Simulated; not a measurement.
The system is NaFeO2.

```xyz
4
Lattice="1.5090 0.8712 5.3371 -1.5090 0.8712 5.3371 0.0000 -1.7424 5.3371" Properties=species:S:1:pos:R:3 pbc="T T T"
Fe    0.0000    0.0000    8.0056
Na    0.0000    0.0000    0.0000
O     0.0000    0.0000    3.7604
O     0.0000    0.0000   12.2508
```

The cell is a database's computed one.

Base run:

| Item | Value |
| --- | --- |
| Program | unnamed code |
| Functional | PBEsol |
| Potentials or basis | all-electron LAPW, scalar-relativistic |
| Cutoff | 357 eV (chosen from the basis error) |
| Basis error allowed | 0.002 eV/atom |
| k mesh | 10 × 10 × 10 |
| Occupations | fermi-dirac, width 0.05 eV |
| Spin | collinear spin, ferromagnetic start |
| Starting moments | [3.0, 0.0, 0.0, 0.0] μB |

Its results: pressure -0.7 GPa; net moment 4.79 μB per cell; site moments Fe +3.92; Na +0.01; O +0.35 μB; largest force 0.098 eV/Å.

Task: The run is repeated on the same cell with these changes: functional from PBEsol to LDA. What comes out?

Result: Pressure -9.2 GPa; net moment 4.29 μB per cell; site moments Fe +3.61; Na +0.01; O +0.26 μB; largest force 0.483 eV/Å.

LDA binds more tightly than PBEsol, so the same cell stands under less pressure.

Caveats: a cell with one magnetic atom can't hold antiferromagnetic order, which such compounds often take.

Wall-clock times with 4 atoms in the input: PBEsol band structure, 43 s; LDA band structure, 84 s. They ran on 4 threads of AMD EPYC 7R13 (Zen 3). The times give a sense of scale, and aren't a controlled comparison. The hosts were shared, so the times are rough. The program was a development build.
